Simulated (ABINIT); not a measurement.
The system is VRu.

```
Ru V
1.0
     2.99000    0.00000    0.00000
     0.00000    2.99000    0.00000
     0.00000    0.00000    2.99000
Ru V
1 1
Cartesian
  0.0000 0.0000 0.0000
  1.4950 1.4950 1.4950
```

| Item | Value |
| --- | --- |
| Program | ABINIT 10.8.3 (patched build) |
| Task | single point |
| Functional | PBE |
| Potentials or basis | JTH PAW PBE v2.0 |
| Cutoff | 408 eV |
| k mesh | 9 × 9 × 9 |
| Occupations | fermi-dirac, width 0.05 eV |
| Spin | collinear spin, ferromagnetic start |
| Starting moments | [1.0, 2.0] μB |

On this cell: pressure 5.0 GPa; largest force zero by symmetry; net moment 0.51 μB per cell; site moments Ru -0.03; V +0.48 μB; band gap on the k mesh none (metal or under the smearing width).

The same run follows on a disturbed copy (atoms moved at random, drawn with an rms of 0.05 Å):

```
CELL_PARAMETERS angstrom
2.99000 0.00000 0.00000
0.00000 2.99000 0.00000
0.00000 0.00000 2.99000
ATOMIC_POSITIONS crystal
Ru 0.01107 0.01166 0.00479
V 0.48854 0.50519 0.50299
```

Q: What does the disturbed cell give?

A: The energy (extrapolated to zero smearing) moves by +2.0 meV/atom; pressure 5.1 GPa; largest force 0.124 eV/Å; net moment 0.41 μB per cell; site moments Ru -0.02; V +0.38 μB; band gap on the k mesh none (metal or under the smearing width).

Forces in eV/Å, atoms in the order of the input:
```
Ru  -0.120 -0.030 -0.012
V    0.120  0.030  0.012
```

Stress tensor (GPa, compression positive):
```
5.04 0.09 0.03
0.09 5.09 0.01
0.03 0.01 5.17
```

Caveats: small starting moments can end in a higher magnetic state in this program.

Run times: of two timed runs behind this (PBE single point; inputs of 2 atoms), the shorter needed 29 s of wall time and the longer 4.9 min, on one thread of Arm Neoverse V2. Launch command: `abinit run.abi > log 2>&1`. The hosts were shared with other jobs, which can slow a run.
